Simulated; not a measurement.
Crystal: NiI2.

```
CELL_PARAMETERS angstrom
1.94600 1.12352 6.54467
-1.94600 1.12352 6.54467
0.00000 -2.24705 6.54467
ATOMIC_POSITIONS crystal
I 0.75000 0.75000 0.75000
I 0.25000 0.25000 0.25000
Ni 0.00000 0.00000 0.00000
```

* Program: an electronic-structure code
* Task: single point
* Functional: PBEsol
* Potentials or basis: all-electron LAPW, scalar-relativistic
* Cutoff: 243 eV (chosen from the basis error)
* Basis error allowed: 0.001 eV/atom
* k mesh: 8 × 8 × 8
* Occupations: fermi-dirac, width 0.05 eV
* Spin: collinear spin, ferromagnetic start
* Starting moments: [0.0, 0.0, 1.0] μB

On this cell: pressure -3.4 GPa; largest force 1.023 eV/Å; net moment 1.92 μB per cell; site moments I +0.26; Ni +1.24 μB; band gap on the k mesh none (metal or under the smearing width).

The same run follows on a disturbed copy (atoms moved at random, drawn with an rms of 0.05 Å):

```
CELL_PARAMETERS angstrom
1.94600 1.12352 6.54467
-1.94600 1.12352 6.54467
0.00000 -2.24705 6.54467
ATOMIC_POSITIONS crystal
I 0.75452 0.75215 0.73586
I 0.24329 0.25669 0.24939
Ni 0.99030 0.01025 0.99722
```

Q: What does the disturbed cell give?

A: The energy (extrapolated to zero smearing) moves by -13.6 meV/atom; pressure -3.1 GPa; largest force 0.922 eV/Å; net moment 1.92 μB per cell; site moments I +0.26; Ni +1.23 μB; band gap on the k mesh none (metal or under the smearing width).

Forces in eV/Å, atoms in the order of the input:
```
I   -0.060 -0.048 -0.875
I   -0.014  0.010  0.922
Ni   0.075  0.038 -0.047
```

Stress tensor (GPa, compression positive):
```
-2.40  0.01 -0.11
 0.01 -2.41 -0.13
-0.11 -0.13 -4.40
```

Caveats: semilocal functionals often make such compounds metallic where correlation or magnetic order opens a gap, which also shifts bond lengths; forces of over 1 eV/Å show positions far from the minimum, so gaps and moduli don't describe the material at rest (some runs).

Cost: of two timed runs behind this (PBEsol single point; inputs of 3 atoms), the shorter took 38 s of wall time and the longer 4.7 min, on 4 threads of Arm Neoverse V1. Launch command: `dft run input.yaml --threads 4 --pin off --max-ram 12288MiB --backend cpu --events-out ev --progress --plain --runs-dir out`. The hosts were shared, so the times are rough. The program was a development build.
